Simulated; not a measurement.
**Energy, volume and coordination in Ag3O**

Theory: DFT PBE, scalar-relativistic, plane waves, PAW. All cells share a 420 eV cutoff and Γ-centred k meshes spaced at most about 0.3 Å⁻¹ (about 0.25 or finer for metals, 2π included). No spin polarisation.

Temperature and zero-point effects are left out. Rows are sorted by volume; energies count from the lowest form computed. Coordination counts Ag atoms around O (those within 1.25 times the shortest such distance or 1.15 times the sum of covalent radii; a plus sign parts nearer from farther groups; the shortest distance is added where it is long for a bond). The table shows 7 of 8 forms computed.

| row | form | source | atoms | coordination | V (Å³/atom) | gap on mesh (eV) | ΔE (meV/atom) |
| --- | --- | --- | --- | --- | --- | --- | --- |
| 1 | P4/mmm | invented | 4 | O 8 from 2.5 Å | 14.9 | 0 | ? |
| 2 | P-6m2 | invented | 4 | O 6 | 15.5 | 0 | 127 |
| 3 | BiF3 (D0_3) type, Fm-3m | invented | 4 | O 8+6 from 2.7 Å | 15.7 | 0 | 304 |
| 4 | P-31m | COD | 8 | O 6 | 15.8 | 0 | 0 |
| 5 | Pm-3n | invented | 8 | O 12 from 2.8 Å | 16.2 | 0 | 389 |
| 6 | P4/mmm | invented | 4 | O 4 | 17.5 | 0 | 164 |
| 7 | Im-3m | invented | 4 | O 6 from 2.6 Å | 17.8 | 0 | 503 |

The cell of row 1:

```cif
data_structure
_symmetry_space_group_name_H-M 'P4/mmm'
_symmetry_Int_Tables_number 123
_cell_length_a 2.9533
_cell_length_b 2.9533
_cell_length_c 6.8564
_cell_angle_alpha 90.000
_cell_angle_beta 90.000
_cell_angle_gamma 90.000
_cell_volume 59.80
loop_
_atom_site_label
_atom_site_type_symbol
_atom_site_symmetry_multiplicity
_atom_site_Wyckoff_symbol
_atom_site_fract_x
_atom_site_fract_y
_atom_site_fract_z
_atom_site_occupancy
Ag1 Ag 2 h 0.50000 0.50000 0.29526 1
Ag2 Ag 1 a 0.00000 0.00000 0.00000 1
O1 O 1 b 0.00000 0.00000 0.50000 1
```

Task: Estimate the missing energy, and say where the row ranks.

Result: 132 meV/atom, which puts it above row 2 and below row 6. Counting Ag atoms around O, row 1 has O 8 from 2.5 Å and the lowest form (row 4) has O 6.

The lowest form is a structure that the Crystallography Open Database (COD) lists.

The k mesh leaves some 4 meV/atom of noise in the energy of each metallic cell. In P-6m2, P4/mmm at 14.9 Å³/atom, P4/mmm at 17.5 Å³/atom, Fm-3m, Im-3m an odd number of electrons in the primitive cell allows no gap without spin; a larger cell or a magnetic state could open one. A magnetic state wasn't ruled out in cells without spin, among them P-31m, P-6m2, P4/mmm at 14.9 Å³/atom, P4/mmm at 17.5 Å³/atom, Fm-3m and others. Cells relaxed within their symmetry can be saddle points. Some types were kept out of the candidates beforehand, so the set may lack a known form.
